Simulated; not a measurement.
The following input was run with an electronic-structure code.

```yaml
crystal:
  lattice:
    - [1.6300445796, 0.9411066768, 4.71567618]
    - [-1.6300445796, 0.9411066768, 4.71567618]
    - [0.0, -1.8822133536, 4.71567618]
  atoms:
    - { symbol: Mg, position: [0.0, 0.0, 0.0] }
    - { symbol: C, position: [0.5, 0.5, 0.5] }
    - { symbol: "N", position: [0.41340268, 0.41340268, 0.41340268] }
    - { symbol: "N", position: [0.6004006235, 0.5727940165, 0.58659732] }
basis:
  ecutwfc: 420
kpoints:
  mp_grid: { grid: [9, 9, 9] }
hamiltonian:
  xc: pbesol
scf:
  occupations: { method: gaussian, width: 0.02 }
output:
  forces: true
  stress: true
  eigenvalues: true
```

Run as
```bash
dft run input.yaml --threads 1 --pin off --max-ram 1331MiB --backend cpu --events-out ev --progress --plain --runs-dir out
```

Theory: DFT PBEsol, scalar-relativistic, plane waves, PAW.

From the run's log, abridged (final results; tables in files aren't shown):

```
SCF 1 converged in 7 iterations: F = -2918.304509 eV  dr2 = 4.99e-8
SCF converged after 7 iterations
Free energy (F): -2918.304509 eV
Harris-Foulkes:  -2918.304509 eV  (|F-HF|=4.90e-8)
Internal energy: -2918.304509 eV  (E = F + TS)
E sigma→0 (E₀):  -2918.304509 eV
Fermi energy:    7.422863 eV
--- Per-component energies (eV) ---
  E_band       = -371.237596
  E_kinetic    = 428.535796
  E_local      = -2207.646194  (includes V_loc(G=0)·N_el)
  E_nonlocal   = 216.760966
  E_hartree    = 755.340496
  E_xc         = -194.315527
  E_vxc        = -246.919306  (∫ρ·V_xc dr)
  E_paw        = -622.333744  (= ΣΔE_a)
  E_vpaw       = -72.652928  (= ΣTr[D̂ρ^β])
  E_aug_tail   = 0.000199  (compensation charges beyond the density's cutoff)
  E_ewald      = -1294.782662
  E_core_change = 0.136160  (= ΣΔE_core)
  E_smearing   =  0.000000  (= −TS)
--- Forces (eV/Å), atoms counted from 1 ---
  atom   1  Mg     0.10688901    -0.00884607     0.00606107
  atom   2  C      0.27243261    -0.00130392     0.05496801
  atom   3  N     -0.12116370     0.00111248    -0.38180276
  atom   4  N     -0.25815233     0.00903722     0.32082745
--- Stress (GPa, compression-positive) ---
       -0.104417      -0.036980       0.771408
       -0.036980      -0.104365      -0.030205
        0.771408      -0.030205       2.777831
  P = ⅓ Tr σ = 0.8563 GPa (8.563 kbar)
--- Band table (eV; the first three rows and the last of 365) ---
  k-point 0: bands = ["-67.8479", "-34.8096", "-34.7813", "-34.7760", "-12.8008", "-10.4683", "-2.5893", "1.8013", "1.8526", "1.8761", "5.0577", "5.0605", "9.6906", "12.7254", "12.8340", "13.4675"]
  k-point 1: bands = ["-67.8477", "-34.8092", "-34.7833", "-34.7776", "-12.7375", "-10.4463", "-2.4697", "1.4936", "1.7638", "1.8066", "4.7714", "4.9808", "10.1832", "12.2572", "12.7680", "13.9008"]
  k-point 2: bands = ["-67.8472", "-34.8080", "-34.7895", "-34.7802", "-12.5713", "-10.3897", "-2.1421", "0.6696", "1.6390", "1.6637", "4.1712", "4.7873", "11.0456", "11.4013", "12.7294", "14.7969"]
  k-point 364: bands = ["-67.8463", "-34.8064", "-34.8039", "-34.7818", "-12.2170", "-10.3086", "-0.9710", "-0.9143", "1.0154", "1.3611", "3.4725", "4.5089", "9.4444", "12.4283", "12.7958", "14.7832"]
```

The calculation finished and met its thresholds.

Time and hardware: the PBEsol single point behind this (4 atoms in its input) took 36 s (wall time) on one thread (processor not recorded). The program was a development build.
